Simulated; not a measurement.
## Phonon-limited resistivity of NaBi, calculated with an electronic-structure code

Space group P4/mmm (No. 123), 2 atoms in the cell of the first input below: a = 3.455 Å, b = 3.455 Å, c = 4.876 Å, α = 90.00°, β = 90.00°, γ = 90.00°.

The structure comes from the Materials Project database of computed cells (whether it is a measured phase wasn't checked), relaxed without spin–orbit coupling to zero pressure (pressure 0.0 GPa with this functional, without spin–orbit coupling). Functional: PBE.

Input:

```yaml
crystal:
  lattice:
    - [3.4550171338, 0.0, 0.0]
    - [0.0, 3.4550171338, 0.0]
    - [0.0, 0.0, 4.8764835067]
  atoms:
    - { symbol: Bi, position: [0.0, 0.0, 0.0] }
    - { symbol: Na, position: [0.5, 0.5, 0.5] }
basis:
  ecutwfc: 420
  ecutrho_ratio: 4
kpoints:
  mp_grid: { grid: [10, 10, 8] }
hamiltonian:
  xc: pbe
scf:
  occupations: { method: methfessel_paxton, width: 0.2 }
output: {}
phonons:
  supercell: [2, 2, 2]
  qpath:
    path:
      - [[0.0, 0.0, 0.0], [0.0, 0.5, 0.0], [0.5, 0.5, 0.0], [0.0, 0.0, 0.0], [0.0, 0.0, 0.5], [0.0, 0.5, 0.5], [0.5, 0.5, 0.5], [0.0, 0.0, 0.5]]
      - [[0.0, 0.5, 0.0], [0.0, 0.5, 0.5]]
      - [[0.5, 0.5, 0.0], [0.5, 0.5, 0.5]]
    npoints: 6
  electrical_resistivity: { mesh: [20, 20, 16], temperatures: [50, 100, 200, 300, 500] }
  superconductivity: { mesh: [20, 20, 16], eliashberg_equations: false }
```

```bash
dft run input.yaml --threads 8 --pin off --max-ram 15360MiB --backend cpu --events-out ev --progress --plain --runs-dir out
```

Time: 68 s on 8 threads of Arm Neoverse V2 (shared host), peak memory 3.4 GiB.

λ_tr,xx from the finest mesh down: 2.577, 2.510, 2.761. The next coarser mesh moves the resistivity at 300 K by 8 % along the axis that moves most.

The run gives λ_tr,xx = 2.577 and a Drude plasma energy ħω_p,xx = 8.05 eV.

**Question.** Estimate the resistivity along x at 300 K from the high-temperature formula.

**Answer.** ħ/τ = 2π λ_tr k_B T = 0.4186 eV and ρ = 1/(ε0 ω_p² τ) = 48.03 μΩ cm. The Boltzmann solution gives 40.42 μΩ cm, so the estimate is 19 % high.

| T (K) | ρ_xx (μΩ cm) | ρ_zz (μΩ cm) | formula, xx | R_H, field along x (10⁻¹¹ m³/C) | R_H, field along z (10⁻¹¹ m³/C) |
| --- | --- | --- | --- | --- | --- |
| 50 | 6.26 | 13.48 | 8.00 | 26.5 | 19.4 |
| 100 | 13.23 | 29.39 | 16.01 | 25.9 | 19 |
| 200 | 26.86 | 60.24 | 32.02 | 25.5 | 18.9 |
| 300 | 40.42 | 90.81 | 48.03 | 25.4 | 18.9 |
| 500 | 67.57 | 151.75 | 80.05 | 25.5 | 18.9 |

R_H depends on the direction of the field. At 300 K the next coarser mesh moves R_H by up to 5 %.

At 50 K the solution is 0.78 times the linear formula, and at 500 K 0.84 times. The formula is meant for temperatures above the phonon energies and for bands that vary little within k_B T.

Caveats: a λ_tr over 1 leans on low phonons, which a supercell of eight cells or fewer samples poorly, so it can be far off; melting below the highest temperature wasn't checked; no spin-orbit coupling, which matters for these elements; not converged in the fine mesh; small supercell, couplings not converged in it.

Resistivity along z stays more than twice that along x at every temperature. The short in-plane Bi-Bi contacts probably favour p-orbital overlap and faster carriers in the plane. Both components are already nearly linear in temperature at 50 K, as expected when heavy Bi atoms give low-energy phonons that are close to classically populated.

The formula's excess shrinks on warming but levels off instead of vanishing, so frozen-out phonons can't be its only cause. The formula assumes a uniformly shifted Fermi surface, whereas the Boltzmann solution lets weakly scattered states carry more current, which lowers the resistivity.

The positive, almost temperature-independent R_H suggests hole-like transport, plausible for a Bi p manifold more than half filled by electron transfer from Na, but it doesn't give a carrier count in a multiband metal. NaBi is known as a low-temperature superconductor with moderate coupling, so the large λ_tr is probably an overestimate from modes that come out too soft, and the absolute resistivities would then be too high as well.
